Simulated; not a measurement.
# TiNi: fixed spin moment, part 2 of 2

Aim: map the energy of TiNi against its total spin moment, held by a constraint, beside free and non-magnetic runs and runs in a field. Methods of the runs shown: LAPW and crystal datasets. Companion runs by PAW are cited.

DFT PBE; a database cell (COD). «Crystal datasets» are all-electron PAW datasets made for this crystal. The steps go on from the part before.

### Step 7. Total moment held at 1.6 μB, crystal datasets

input.yaml reads:

```yaml
crystal:
  lattice:
    - [2.8837, 0.0, 0.0]
    - [0.0, 4.1062, 0.0]
    - [-0.6445746915, 0.0, 4.6226773873]
  atoms:
    - { symbol: Ti, position: [0.4113, 0.75, 0.7184] }
    - { symbol: Ti, position: [0.5887, 0.25, 0.2816] }
    - { symbol: Ni, position: [0.9613, 0.25, 0.8252], spin: 0.8 }
    - { symbol: Ni, position: [0.0387, 0.75, 0.1748], spin: 0.8 }
magnetization:
  spin_polarized: true
  initial_magnetization: 1.6
  spin_locking: { lock_magnetization: hard }
kpoints:
  mp_grid: { grid: [10, 7, 6] }
scf:
  occupations: { method: fermi_dirac, width: 0.08 }
  lower_state_search: "off"
hamiltonian:
  xc: pbe
  pseudopotentials: { kind: all_electron, datasets: crystal }
output:
  forces: true
  stress: true
  eigenvalues: false
```

Started as:

```
$ dft run input.yaml --threads 2 --pin off --max-ram 6144MiB --backend cpu --events-out ev --progress --plain --runs-dir out
```

Log:

```text
settings of this run that can trade accuracy for cost: output.eigenvalues: false. Do not mix this run's numbers with those of runs without the same settings; the input reference describes each key
hamiltonian.pseudopotentials.datasets: crystal makes datasets for this crystal and solves the spheres of its atoms anew in each pass: cutoff 300.0 eV, the density's 1200.0 eV; for an error of 0.50 meV an atom under PBE, 2.0 meV for the cell; an energy difference from a run of another recipe may be off by several times the error for the cell, under r2SCAN by more, where some 0.1 meV an atom stays at smaller errors; Ti in spheres of 1.244 Å, 12 of its electrons in bands; Ni in spheres of 1.265 Å, 18 of its electrons in bands
band count auto-derived: 41 (N_el = 60.0; filled up to band 31; 37 by the electrons, moments and atoms)
Engine: dft
Pseudopotentials: kind: all_electron
Pseudopotential: Ti, paw, valence charge 12, recommended cutoff 300 eV (normal), Koelling and Harmon's equation, gaussian nucleus
Pseudopotential: Ni, paw, valence charge 18, recommended cutoff 300 eV (normal), Koelling and Harmon's equation, gaussian nucleus
Functional definition: PBE
  parameter kappa = 0.804
  parameter beta = 0.06672455060314922
  exchange = pbe_x(kappa = kappa, mu = beta*pi^2/3)
  correlation = pbe_c(beta = beta)
Crystal: 4 atoms, lattice volume = 54.737 Å³
Basis set: ecut = 300 eV, 653 PW (Γ), exchange–correlation on 36×48×54 points (8 copies of the dense FFT grid, shifted against one another)
Bands: 41, of which v1, the nominal top of the filled ones, is band 30 counted from 1 (29 counted from 0)
Symmetry: 4 space group operations
Space group: P21/m (ITA 11), of the structure as read, at distance tolerance 3.8e-5 Å
Magnetic group: BNS 11.50 (UNI 57), of the structure as read, at distance tolerance 3.8e-5 Å
k-points: 128 of 420
Non-local potential: Ti, projectors of the file, l = 0: 2, l = 1: 2, l = 2: 2
Non-local potential: Ni, projectors of the file, l = 0: 3, l = 1: 3, l = 2: 2
PAW form: soft (Blöchl's): semilocal exchange-correlation on the pseudo side does not see the compensation charge
PAW one-centre angular grid: Ti, 590 points (default); XC on its mesh's 1917 points in the sphere
PAW one-centre angular grid: Ni, 590 points (default); XC on its mesh's 1905 points in the sphere
Initial density: superposition of atomic densities (chi_scale 0.1, normalization cell)
Starting moments: Σ|m| = 1.6 μB on 2 of 4 sites
Initial wavefunctions: pseudopotential atomic-orbital guess
Functional: x = pbe(κ = 0.804, μ = 0.2195149727645171), c = pbe(β = 0.06672455060314922)
iter 1 solved again at ethr=1.00e-1 eV; its pass at ethr=1.00e-1 eV (dr2=7.35e1 eV) is discarded
SCF iter   1: F=—  HF=-129239.714096 eV  |F-HF|=—  |Δ(HF+E_count)|=         —  Δρ=1.77e-1 (↑1.74e-1 ↓1.77e-1)  dr2=7.42e1  dr2_m=1.19e-2  M=1.600 μB ∫|m|=1.695 μB  β_m=0.30  ethr=1.00e-1  ⟨swp⟩=2.0  Hψ=51441  notcnv=0
preconditioner: auto → Kerker (q_TF=auto, 2.770 Å⁻¹)  [metal: Δε(μ)=0.003 eV  Ē_g=4.865 eV  σ=0.080 eV  W_gap=0.01  n_scr=20 (ndim 8)  ℏωp=26.6 eV  f_vac=0.000  D(μ)=5.66/eV (n_scr^D=68)]
spin=Collinear: Kerker preconditioning applied to the charge; magnetization (m = ρ↑ − ρ↓) channel mixes plain (no charge-response kernel on spin).
SCF iter   2: F=—  HF=-129245.439914 eV  |F-HF|=—  |Δ(HF+E_count)|=    5.73e0  Δρ=1.72e-1 (↑8.11e-2 ↓1.72e-1)  dr2=4.36e1  dr2_m=1.10e0  M=1.600 μB ∫|m|=1.600 μB  β_m=0.23  ethr=1.00e-1  ⟨swp⟩=3.0  Hψ=23952  notcnv=0
iter 3 solved again at ethr=5.71e-3 eV; its pass at ethr=7.27e-2 eV (dr2=3.43e0 eV) is discarded
SCF iter   3: F=—  HF=-129234.622735 eV  |F-HF|=—  |Δ(HF+E_count)|=    1.08e1  Δρ=4.97e-2 (↑2.79e-2 ↓4.97e-2)  dr2=3.37e0  dr2_m=2.73e-1  M=1.600 μB ∫|m|=1.600 μB  β_m=0.50  ethr=5.71e-3  ⟨swp⟩=2.2  Hψ=42144  notcnv=0
SCF iter   4: F=—  HF=-129234.134961 eV  |F-HF|=—  |Δ(HF+E_count)|=   4.88e-1  Δρ=4.22e-2 (↑4.22e-2 ↓3.05e-2)  dr2=3.51e0  dr2_m=2.32e-2  M=1.600 μB ∫|m|=1.601 μB  β_m=0.52  ethr=5.61e-3  ⟨swp⟩=3.7  Hψ=25434  notcnv=0  defer=2
SCF iter   5: F=—  HF=-129234.144261 eV  |F-HF|=—  |Δ(HF+E_count)|=   9.30e-3  Δρ=4.44e-2 (↑4.44e-2 ↓4.20e-2)  dr2=5.31e0  dr2_m=2.47e-3  M=1.600 μB ∫|m|=1.603 μB  β_m=0.76  ethr=5.61e-3  ⟨swp⟩=2.0  Hψ=20994  notcnv=0
SCF iter   6: F=—  HF=-129233.847254 eV  |F-HF|=—  |Δ(HF+E_count)|=   2.97e-1  Δρ=7.74e-3 (↑7.74e-3 ↓5.74e-3)  dr2=8.86e-2  dr2_m=8.14e-3  M=1.600 μB ∫|m|=1.601 μB  β_m=0.88  ethr=5.61e-3  ⟨swp⟩=2.0  Hψ=20992  notcnv=0
SCF iter   7: F=—  HF=-129233.835192 eV  |F-HF|=—  |Δ(HF+E_count)|=   1.21e-2  Δρ=3.60e-3 (↑1.56e-3 ↓3.60e-3)  dr2=5.85e-3  dr2_m=2.34e-3  M=1.600 μB ∫|m|=1.600 μB  β_m=0.89  ethr=1.48e-4  ⟨swp⟩=3.1  Hψ=27087  notcnv=0  defer=3
SCF iter   8: F=—  HF=-129233.842237 eV  |F-HF|=—  |Δ(HF+E_count)|=   7.05e-3  Δρ=4.78e-3 (↑4.78e-3 ↓4.55e-3)  dr2=6.13e-2  dr2_m=6.67e-5  M=1.600 μB ∫|m|=1.600 μB  β_m=0.89  ethr=9.76e-6  ⟨swp⟩=3.3  Hψ=25725  notcnv=0  defer=1
SCF iter   9: F=—  HF=-129233.841315 eV  |F-HF|=—  |Δ(HF+E_count)|=   9.23e-4  Δρ=3.98e-3 (↑3.15e-3 ↓3.98e-3)  dr2=3.48e-2  dr2_m=1.10e-4  M=1.600 μB ∫|m|=1.600 μB  β_m=0.95  ethr=9.76e-6  ⟨swp⟩=2.0  Hψ=18553  notcnv=0
SCF iter  10: F=—  HF=-129233.838777 eV  |F-HF|=—  |Δ(HF+E_count)|=   2.54e-3  Δρ=7.72e-4 (↑5.26e-4 ↓7.72e-4)  dr2=1.29e-3  dr2_m=1.54e-5  M=1.600 μB ∫|m|=1.600 μB  β_m=0.88  ethr=9.76e-6  ⟨swp⟩=3.0  Hψ=19960  notcnv=0
SCF iter  11: F=—  HF=-129233.838857 eV  |F-HF|=—  |Δ(HF+E_count)|=   7.99e-5  Δρ=5.70e-4 (↑4.34e-4 ↓5.70e-4)  dr2=7.28e-4  dr2_m=2.44e-6  M=1.600 μB ∫|m|=1.600 μB  β_m=0.88  ethr=2.16e-6  ⟨swp⟩=2.0  Hψ=22168  notcnv=0
SCF iter  12: F=—  HF=-129233.838805 eV  |F-HF|=—  |Δ(HF+E_count)|=   5.15e-5  Δρ=1.27e-4 (↑9.18e-5 ↓1.27e-4)  dr2=3.39e-5  dr2_m=4.16e-7  M=1.600 μB ∫|m|=1.600 μB  β_m=0.92  ethr=1.21e-6  ⟨swp⟩=2.0  Hψ=18547  notcnv=0
SCF iter  13: F=—  HF=-129233.838819 eV  |F-HF|=—  |Δ(HF+E_count)|=   1.41e-5  Δρ=2.84e-4 (↑2.34e-4 ↓2.84e-4)  dr2=1.80e-4  dr2_m=3.85e-7  M=1.600 μB ∫|m|=1.600 μB  β_m=0.92  ethr=5.65e-8  ⟨swp⟩=3.1  Hψ=22401  notcnv=0
SCF iter  14: F=—  HF=-129233.838803 eV  |F-HF|=—  |Δ(HF+E_count)|=   1.64e-5  Δρ=1.96e-5 (↑1.26e-5 ↓1.96e-5)  dr2=6.97e-7  dr2_m=6.71e-9  M=1.600 μB ∫|m|=1.600 μB  β_m=0.87  ethr=5.65e-8  ⟨swp⟩=3.0  Hψ=20483  notcnv=0
SCF iter  15: F=—  HF=-129233.838803 eV  |F-HF|=—  |Δ(HF+E_count)|=   2.06e-8  Δρ=1.49e-5 (↑1.04e-5 ↓1.49e-5)  dr2=4.01e-7  dr2_m=2.75e-9  M=1.600 μB ∫|m|=1.600 μB  β_m=0.94  ethr=1.16e-9  ⟨swp⟩=3.0  Hψ=21315  notcnv=0
SCF iter  16: F=-129233.838803 eV  HF=-129233.838803 eV  |F-HF|=1.10e-7  |Δ(HF+E_count)|=   1.72e-8  Δρ=7.02e-6 (↑4.93e-6 ↓7.02e-6)  dr2=8.65e-8  dr2_m=6.17e-10  M=1.600 μB ∫|m|=1.600 μB  ethr=6.69e-10  ⟨swp⟩=2.0  Hψ=18546  notcnv=0
SCF 1 converged in 16 iterations: F = -129233.838809 eV  dr2 = 8.65e-8
  Residual-converged pass: ⟨swp⟩=3.9  Hψ=22355  notcnv=0  max |occ|·‖R‖ = 6.6e-6 eV (tolerance 6.7e-6 eV)  dr2=8.61e-8  dr2_m=6.43e-10  dr2_onsite=6.17e-8  max |Δocc| = 4.2e-10
SCF converged after 16 iterations
Stability checked in part: among states of this total moment the steps that led to this state did not find it unstable. No probe was made; neither looks for a lower state of another moment (fixed_total_moment; see scf.lower_state_search)
Magnetization: 1.6000 μB (30.8000 up, 29.2000 down)
Absolute magnetization: 1.6000 μB (∫|ρ↑−ρ↓|)
Spin contamination: -0.0077 ħ² per cell (⟨S²⟩ above its minimum at these occupations)
Per-site moments (μB) at R_I (Å): [(0.37617921758595646, 1.037371308434518), (0.37617921758595657, 1.037371308434518), (0.235713402842057, 1.037371308434518), (0.2357134028420572, 1.037371308434518)]
Free energy (F): -129233.838809 eV
Harris-Foulkes:  -129233.838809 eV  (|F-HF|=1.10e-7)
Internal energy: -129233.742984 eV  (E = F + TS)
E sigma→0 (E₀):  -129233.790896 eV
Entropy (-TS):   -0.095826 eV (-23.956 meV/atom)
Past the cutoff: the bands carry plane waves up to 1.75 times it, of which those up to 1.5 times it add -0.000613 eV an atom, each by itself; the spheres take 0.000242 eV an atom off the energy for waves past 1.75 times it
By the cutoff:   a pressure is off by up to 0.007 GPa (1.2 times the spheres' own share and the shells' term, over an atom's volume, and 0.004 GPa: a bound that held against runs at twice the plane waves)
Past the cutoffs: a stress includes 0.0003 GPa for waves and charges beyond them, in addition to the slope of what the spheres take
In the spheres:  the bands' charges fall short by 8.3e-7 e at most (sound up to 1e-3)
Fermi energy:    16.151946 (↑ 16.374026, ↓ 15.929866) eV
--- Per-component energies (eV) ---
  The terms above E_closure are by the made datasets' own strengths, without shells solved beside the bands.
--- Forces (eV/Å), atoms counted from 1 ---
  atom   1  Ti     0.07716595     0.00000000    -0.25289832
  atom   2  Ti    -0.07716595     0.00000000     0.25289832
  atom   3  Ni     0.02786566     0.00000000    -0.06805993
  atom   4  Ni    -0.02786566     0.00000000     0.06805993
  max |Σ_I F_I| component: 3.47e-18 eV/Å
--- Stress (GPa, compression-positive) ---
        0.279915       0.000000      -0.167509
        0.000000       3.514283       0.000000
       -0.167509       0.000000       0.941264
  P = ⅓ Tr σ = 1.5785 GPa (15.785 kbar)
settings of this run that can trade accuracy for cost: output.eigenvalues: false. Do not mix this run's numbers with those of runs without the same settings; the input reference describes each key
```

It took 27 s on 2 threads of AMD EPYC 9R45 (Zen 5), shared host; peak memory 1.6 GiB.

Result: total moment 1.60 μB; site moments Ti1 0.38, Ti2 0.38, Ni3 0.24, Ni4 0.24 μB; pressure 1.58 GPa.

### Step 8. Field of 300 T on the spins, LAPW

input.yaml reads:

```yaml
crystal:
  lattice:
    - [2.8837, 0.0, 0.0]
    - [0.0, 4.1062, 0.0]
    - [-0.6445746915, 0.0, 4.6226773873]
  atoms:
    - { symbol: Ti, position: [0.4113, 0.75, 0.7184] }
    - { symbol: Ti, position: [0.5887, 0.25, 0.2816] }
    - { symbol: Ni, position: [0.9613, 0.25, 0.8252], spin: 0.05 }
    - { symbol: Ni, position: [0.0387, 0.75, 0.1748], spin: 0.05 }
magnetization:
  spin_polarized: true
  magnetic_field: 300
kpoints:
  mp_grid: { grid: [10, 7, 6] }
scf:
  occupations: { method: fermi_dirac, width: 0.08 }
  convergence: { dr2_threshold: 1.0e-10 }
  lower_state_search: "off"
hamiltonian:
  xc: pbe
  pseudopotentials: { kind: all_electron, lapw: { basis_error: 0.001 } }
output:
  forces: true
  stress: true
  eigenvalues: false
```

Started as:

```
$ dft run input.yaml --threads 2 --pin off --max-ram 6144MiB --backend cpu --events-out ev --progress --plain --runs-dir out
```

Log, shortened:

```text
settings of this run that can trade accuracy for cost: output.eigenvalues: false. Do not mix this run's numbers with those of runs without the same settings; the input reference describes each key
LAPW: plane waves up to 8.816 Å⁻¹, error target 1.0e-3 eV per atom; small_component_spin mean_spin; Ti in spheres of 1.246 Å, 18 of its electrons in bands, Dirac shells []; Ni in spheres of 1.269 Å, 18 of its electrons in bands, Dirac shells []
[...]
[... 4 set-up lines as earlier in the session ...]
[...]
Crystal: 4 atoms, lattice volume = 54.737 Å³
Basis set: ecut = 296.1094529635791 eV, 623 PW (Γ), exchange–correlation at level 2
[...]
Per-site moments (μB) at R_I (Å): [(0.028902587305930538, 1.245597115014669), (0.028902587305930538, 1.245597115014669), (0.01920825797436798, 1.2692423831101325), (0.01920825797436798, 1.2692423831101325)]
Free energy (F): -129234.022935 eV
[...]
E sigma→0 (E₀):  -129233.983111 eV
Entropy (-TS):   -0.079648 eV (-19.912 meV/atom)
Fermi energy:    16.195257 eV
[...]
--- Forces (eV/Å), atoms counted from 1 ---
  atom   1  Ti     0.06715505     0.00000000    -0.12630469
  atom   2  Ti    -0.06715505     0.00000000     0.12630469
  atom   3  Ni    -0.05065881     0.00000000     0.02207789
  atom   4  Ni     0.05065881     0.00000000    -0.02207789
[...]
--- Stress (GPa, compression-positive) ---
        1.177171       0.000000      -0.674421
        0.000000       0.336453       0.000000
       -0.674421       0.000000       0.857941
  P = ⅓ Tr σ = 0.7905 GPa (7.905 kbar)
settings of this run that can trade accuracy for cost: output.eigenvalues: false. Do not mix this run's numbers with those of runs without the same settings; the input reference describes each key
```

It took 61 s on 2 threads of AMD EPYC 9R45 (Zen 5), shared host; peak memory 1.5 GiB.

Result: total moment 0.11 μB; site moments Ti1 0.03, Ti2 0.03, Ni3 0.02, Ni4 0.02 μB; pressure 0.79 GPa.

### Step 9. Field of 600 T on the spins, LAPW

input.yaml: that of step 8 with these lines changed.

```diff
@@ -12,3 +12,3 @@
   spin_polarized: true
-  magnetic_field: 300
+  magnetic_field: 600
 kpoints:
```

Started as:

```
$ dft run input.yaml --threads 2 --pin off --max-ram 6144MiB --backend cpu --events-out ev --progress --plain --runs-dir out
```

Log, shortened:

```text
settings of this run that can trade accuracy for cost: output.eigenvalues: false. Do not mix this run's numbers with those of runs without the same settings; the input reference describes each key
LAPW: plane waves up to 8.816 Å⁻¹, error target 1.0e-3 eV per atom; small_component_spin mean_spin; Ti in spheres of 1.246 Å, 18 of its electrons in bands, Dirac shells []; Ni in spheres of 1.269 Å, 18 of its electrons in bands, Dirac shells []
[...]
[... 4 set-up lines as earlier in the session ...]
[...]
Crystal: 4 atoms, lattice volume = 54.737 Å³
Basis set: ecut = 296.1094529635791 eV, 623 PW (Γ), exchange–correlation at level 2
[...]
Per-site moments (μB) at R_I (Å): [(0.05807090351054356, 1.245597115014669), (0.05807090351054356, 1.245597115014669), (0.03831585982303842, 1.2692423831101325), (0.03831585982303842, 1.2692423831101325)]
Free energy (F): -129234.025923 eV
[...]
E sigma→0 (E₀):  -129233.985762 eV
Entropy (-TS):   -0.080321 eV (-20.080 meV/atom)
Fermi energy:    16.194140 eV
[...]
--- Forces (eV/Å), atoms counted from 1 ---
  atom   1  Ti     0.06840533     0.00000000    -0.12964533
  atom   2  Ti    -0.06840533     0.00000000     0.12964533
  atom   3  Ni    -0.04814672     0.00000000     0.01752659
  atom   4  Ni     0.04814672     0.00000000    -0.01752659
[...]
--- Stress (GPa, compression-positive) ---
        1.118159       0.000000      -0.671005
        0.000000       0.421198       0.000000
       -0.671005       0.000000       0.861927
  P = ⅓ Tr σ = 0.8004 GPa (8.004 kbar)
settings of this run that can trade accuracy for cost: output.eigenvalues: false. Do not mix this run's numbers with those of runs without the same settings; the input reference describes each key
```

Wall time 61 s (2 threads of AMD EPYC 9R45 (Zen 5), shared host); peak memory 1.6 GiB.

Result: total moment 0.23 μB; site moments Ti1 0.06, Ti2 0.06, Ni3 0.04, Ni4 0.04 μB; pressure 0.80 GPa.

### Step 10. Side by side

The PAW rows are taken from companion runs at the same settings.

The reference is each method's run without spin polarisation. Energies of runs in a field hold the field's term.

```
                              run            method  energy from the method's reference (meV/atom)  total moment (μB)  largest site moment (μB)  cycles   time
                     free moments              LAPW                                            0.0               0.00                      0.00      23   76 s
             no spin polarisation              LAPW                                            0.0                  –                         –      17   29 s
        total moment held at 0 μB              LAPW                                            0.0               0.00                      0.00      14   29 s
      total moment held at 0.3 μB              LAPW                                            1.7               0.30                      0.08      16   52 s
      total moment held at 1.6 μB              LAPW                                           45.9               1.60                      0.41      15   47 s
      field of 300 T on the spins              LAPW                                           -0.2               0.11                      0.03      22   61 s
      field of 600 T on the spins              LAPW                                           -1.0               0.23                      0.06      21   61 s
free moments from the typed start               PAW                                            0.0               0.00                      0.00      21   12 s
             no spin polarisation               PAW                                            0.0                  –                         –       7  3.1 s
        total moment held at 0 μB               PAW                                            0.0               0.00                      0.00      10  4.2 s
      total moment held at 0.1 μB               PAW                                            0.2               0.10                      0.02      13    7 s
      total moment held at 0.3 μB               PAW                                            1.7               0.30                      0.07      13  8.4 s
      total moment held at 0.6 μB               PAW                                            6.8               0.60                      0.14      12  7.3 s
        total moment held at 1 μB               PAW                                           18.5               1.00                      0.24      13  8.8 s
      total moment held at 1.6 μB               PAW                                           46.2               1.60                      0.38      12  6.6 s
      total moment held at 2.4 μB               PAW                                          101.2               2.40                      0.56      12  8.2 s
      field of 300 T on the spins               PAW                                           -0.2               0.11                      0.03      19  8.7 s
      field of 600 T on the spins               PAW                                           -1.0               0.23                      0.05      22  9.8 s
      total moment held at 1.6 μB  crystal datasets                                              –               1.60                      0.38      16   27 s
```

### Step 11. Results

What follows sums up all 2 parts.

| quantity | value |
| --- | --- |
| free moment (LAPW) | 0.00 μB/cell |
| gain by magnetism (LAPW) | 0.0 meV/atom |
| free moment (PAW) | 0.00 μB/cell |
| gain by magnetism (PAW) | 0.0 meV/atom |
| moment in 300 T (LAPW) | 0.115 μB/cell |

**Reading.** By LAPW the moments die away or gain nothing: the crystal is non-magnetic at this level. Among the values held (LAPW) the energy is lowest at 0.00 μB (+0.0 meV/atom) and highest at 1.60 μB (+45.9). A field of 300 T moves the moment from 0.000 to 0.115 μB a cell, 0.38 μB per 1000 T if taken as linear, which it needn't be. Spin fluctuations and temperature are left out. The magnetic state is the one reached from the start moments in this cell; it needn't be the ground state. The k mesh (10×7×6) wasn't tested for convergence.
